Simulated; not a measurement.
## Si2Mo: a vibration from a frozen displacement

Method: DFT PBEsol, scalar-relativistic, plane waves, PAW. Settings: plane waves to 420 eV, k-mesh 20×20×20 (Γ-centred), Gaussian smearing 0.15 eV. No spin polarisation. Energies are free energies at this smearing, counted from the undisturbed cell; pressure is positive in compression.

The undisturbed cell (relaxed at this level):

```yaml
crystal:
  lattice:
    - [-1.59504, 1.59504, 3.91069]
    - [1.59504, -1.59504, 3.91069]
    - [1.59504, 1.59504, -3.91069]
  atoms:
    - { symbol: Si, position: [0.33506, 0.33506, 0.00000] }
    - { symbol: Si, position: [0.66494, 0.66494, 0.00000] }
    - { symbol: Mo, position: [0.00000, 0.00000, 0.00000] }
```

Every Si atom is moved by x along the Cartesian unit vector (0.707, -0.707, 0.000); the cell and all other atoms stay fixed. The cell's volume is 39.80 Å³; the moved atoms weigh 56.170 u together and the others 95.950 u. Some rows repeat others by symmetry and weren't run.

| x (Å) | ΔE (meV/cell) | total force on the moved atoms along the move (eV/Å) | pressure (GPa) |
| --- | --- | --- | --- |
| -0.5000 | 1650.54 | 8.0902 | 19.2523 |
| -0.4375 | 1195.98 | 6.4918 | 14.5683 |
| -0.3750 | 834.59 | 5.1081 | 10.5908 |
| -0.3125 | 553.21 | 3.9276 | 7.2836 |
| -0.2500 | 339.98 | 2.9223 | 4.6220 |
| -0.1250 | 80.16 | 1.3087 | 1.1389 |
| 0.0000 | 0.00 | 0.0000 | -0.0057 |
| 0.1250 | 80.16 | -1.3087 | 1.1389 |
| 0.2500 | 339.98 | -2.9223 | 4.6220 |
| 0.3125 | 553.21 | -3.9276 | 7.2836 |
| 0.3750 | 834.59 | -5.1081 | 10.5908 |
| 0.4375 | 1195.98 | -6.4918 | 14.5683 |
| 0.5000 | 1650.54 | -8.0902 | 19.2523 |

What frequency belongs to this motion?

The force constant is k = −dF/dx = 10.470 eV/Å², from the parabola through x = -0.1250, 0 and 0.1250. In every cell the moved atoms swing against the rest, so the mass is μ = m₁m₂/(m₁ + m₂) = 35.429 u, and ν̃ = 521.5 cm⁻¹ × √(|k|/μ) = 283 cm⁻¹. The pattern needn't be a normal mode: ν̃² is then a weighted mean of the squared nonzero frequencies at the zone centre of this cell, so it lies between the lowest and the highest of them.

How far does the harmonic law reach?

At x = -0.500 Å, kx²/2 = 1308.71 meV against the computed 1650.54 meV (+26.1 %): the well stiffens in this direction at large amplitude.

The pressure changes with x². What does that say about the frequency under compression?

With E = k(V)x²/2, k ∝ V^(−2γ) and x scaling with the cell as V^(1/3), P − P0 = −∂E/∂V = (2γ − 2/3) ΔE/V. At x = 0.2500 Å, V(P − P0) = 39.80 × 4.62768 / 160.2 eV = 1149.49 meV and ΔE = 339.98 meV, so γ = 1/3 + V(P − P0)/(2ΔE) = 2.02. This is the Grüneisen parameter of the motion under uniform scaling of the cell: shrinking the cell evenly by 1 % in volume raises the frequency by about 2.02 %.

In a metal these slopes depend on the k mesh and the smearing.

Cost: 7 runs of about 4.9 core-minutes in all, on Intel Xeon Platinum 8488C (Sapphire Rapids) (shared hosts).